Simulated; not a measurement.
Runs of the program on CaF3. The structure is tetragonal, space group I4/mmm (No. 139). The conventional cell has a = 3.799 Å, b = 3.799 Å, c = 6.445 Å, α = 90.00°, β = 90.00°, γ = 90.00°. Ca (site symmetry 4/mmm) is surrounded by 12 F at 2.49 to 2.69 Å. Around F (site symmetry 4/mmm) lie 8 F at 2.49 Å and 4 Ca at 2.69 Å. F (site symmetry -4m2) has 4 Ca at 2.49 Å and 8 F at 2.49 to 2.69 Å as nearest neighbours. The cell comes from a database or a generator and needn't be the stable form of this composition.

```tsv
level	gap on the mesh (eV)	pressure (GPa)	relaxed volume (Å³/atom)
PBEsol+D3(BJ)-ATM	none	0.0	10.92
PBEsol+D4	none	0.0	(a)
PBEsol	none	0.0	11.13
PBEsol+D3(BJ)	none	0.0	10.89
```

Alike in all rows: task relaxation of cell and atoms; potentials or basis built-in PAW; no spin polarisation; cell relaxed; k mesh 10 × 10 × 10; cutoff (eV) 420; smearing fermi-dirac 0.05 eV.

Question: Fill in the values left out.

Answer: (a) 11.01.

Caveats: the plane-wave basis is chosen anew once the cell has moved, so the energies of steps on either side of that aren't comparable; an odd number of electrons without spin polarisation forces a metal; a magnetic or distorted state may lie lower; the PAW data sets come from PBE, with cores solved anew for the run's functional, which leaves a small shift of forces and pressure; pairwise dispersion overbinds metals, which lowers pressure and volume (some runs).

A gap of «none» marks a metal or a gap under the smearing width.

Run times: 4 timed runs behind this (inputs of 4 atoms) took 46 to 47 s of wall time each, on 2 threads of Arm Neoverse N1. Among them: PBEsol+D3(BJ) cell relaxation, 46 s; PBEsol cell relaxation, 47 s; PBEsol+D4 cell relaxation, 47 s. The times give a sense of scale, and aren't a controlled comparison. The hosts were shared with other jobs. The program was a development build.
